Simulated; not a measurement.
**MoSe$_{2}$ (P-6m2), an elastic constant from a strain scan**

The calculation used DFT PBE+D3(BJ), scalar-relativistic, plane waves, PAW. The runs took a 420 eV cutoff, a Γ-centred 9×9×2 mesh and Gaussian smearing (0.05 eV). No spin polarisation. Energies are free energies at this smearing, counted from the undisturbed cell; pressure is positive in compression.

Reference structure (relaxed at this level; this form isn't the usual structure):

```
Mo Se
1.0
     3.28285    0.00000    0.00000
    -1.64143    2.84304    0.00000
     0.00000    0.00000   17.57792
Mo Se
1 2
Direct
  0.00000 0.00000 0.00000
  0.33333 0.66667 0.09528
  0.33333 0.66667 0.90472
```

The cell is strained by ε times the Voigt pattern (1, 1, 0, 0, 0, 0) (xx, yy, zz, yz, xz, xy; engineering shear) with fractional coordinates fixed. The cell holds 3 atoms in V0 = 164.06 Å³. The stress column is τ = (1/V0) dE/dε, got from the stress tensor σ (compression positive) at each point as −det(1 + εP) σ : P(1 + εP)⁻¹, with P the pattern as a tensor.

```csv
ε,ΔE (meV/atom),τ (GPa)
-0.0200,14.364,-4.355
-0.0150,7.927,-3.194
-0.0100,3.438,-2.076
-0.0050,0.819,-1.000
0.0000,0.000,0.035
0.0050,0.917,1.031
0.0100,3.498,1.989
0.0150,7.684,2.910
0.0175,10.359,3.358
0.0200,?,?
```

Problem. Which combination of elastic constants does this scan measure, and how large is it?

Solution. For small ε, τ = τ0 + Kε with K = pᵀCp, which for this pattern is C11 + C22 + 2 C12 in the Cartesian frame shown. The parabola through τ at ε = -0.0050, 0 and 0.0050 has slope K = 203 GPa at zero. The energies per cell, E = NΔE, of the same two points give K = 2[E(ε₊)/ε₊ − E(ε₋)/ε₋]/[(ε₊ − ε₋)V0] = 203 GPa, in agreement. These are clamped-ion values.

Problem. Predict the withheld row at ε = 0.0200 from the harmonic law, and compare.

Solution. ΔE = V0(τ0 ε + Kε²/2)/N = 14.103 meV/atom and τ = 4.10 GPa. The calculation gives 13.412 meV/atom and 3.80 GPa, a miss of 4.9 % of the harmonic energy, so the harmonic law still holds on this side, though at ε = -0.0200 the energy lies 5 % above it.

Forces appear on the atoms along this scan, and letting them relax would lower the energy and soften the response.

Cost: 10 runs of about 1.5 core-minutes in all, on Intel Xeon Platinum 8259CL (Skylake/Cascade Lake) (shared hosts).